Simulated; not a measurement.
Runs of the program on ScF3. It takes space group Pm-3m (No. 221, cubic). Conventional cell: a = 4.012 Å, b = 4.012 Å, c = 4.012 Å, α = 90.00°, β = 90.00°, γ = 90.00°. Sc (site symmetry m-3m) has 6 F at 2.01 Å as nearest neighbours. F (site symmetry 4/mmm) has 2 Sc at 2.01 Å as nearest neighbours.

```csv
task,level,cell,k mesh,smearing,points for each segment of the path,gap on the mesh (eV),pressure (GPa),relaxed volume (Å³/atom)
single point,PBE,as given,7 × 7 × 7,fermi-dirac 0.05 eV,-,(c),3.7,-
relaxation of cell and atoms,revPBE+D4,relaxed,7 × 7 × 7,fermi-dirac 0.05 eV,-,6.21,0.0,16.78
relaxation of cell and atoms,BLYP,relaxed,7 × 7 × 7,fermi-dirac 0.05 eV,-,6.08,0.0,(d)
relaxation of cell and atoms,revPBE+D3(BJ),relaxed,7 × 7 × 7,fermi-dirac 0.05 eV,-,6.20,0.0,16.82
single point,PBE,"atoms moved at random, drawn with an rms of 0.05 Å",7 × 7 × 7,fermi-dirac 0.05 eV,-,6.40,4.1,-
band structure,BLYP,as given,7 × 7 × 7,fermi-dirac 0.05 eV,14,6.38,(a),-
relaxation of cell and atoms,revPBE,relaxed,7 × 7 × 7,fermi-dirac 0.05 eV,-,6.08,0.0,17.18
phonons,LDA,as given,5 × 5 × 5,fixed,-,(b),-,-
```

Alike in all rows: potentials or basis built-in PAW; no spin polarisation; cutoff (eV) 420.

Problem. Estimate the missing entries.

Solution. (a) 5.4; (b) 6.27; (c) 6.37; (d) 17.07.

Caveats: odd divisions of the mesh miss points on the zone boundary, where band edges often lie, so the gap on the mesh can be too wide (some runs); the PAW data sets come from PBE, with cores solved anew for the run's functional, which leaves a small shift of forces and pressure (some runs); the plane-wave basis is chosen anew once the cell has moved, so the energies of steps on either side of that aren't comparable (some runs).

A k mesh can miss the band edges.

Wall-clock times: BLYP band structure (4 atoms), 2.5 s on 2 threads; revPBE cell relaxation (4 atoms), 7.9 s on 2 threads; revPBE+D3(BJ) cell relaxation (4 atoms), 8.6 s on 2 threads; revPBE+D4 cell relaxation (4 atoms), 9.1 s on 2 threads; PBE single point (2 runs, 4 atoms), 1.5 to 20 s each on one thread; BLYP cell relaxation (4 atoms), 11 s on 2 threads; LDA phonon run, 30 s on 2 threads. They ran on Intel Xeon at 2.3 GHz or Intel Xeon at 2.7 GHz. This isn't a like-for-like benchmark. The hosts were shared with other jobs. The program was a development build.
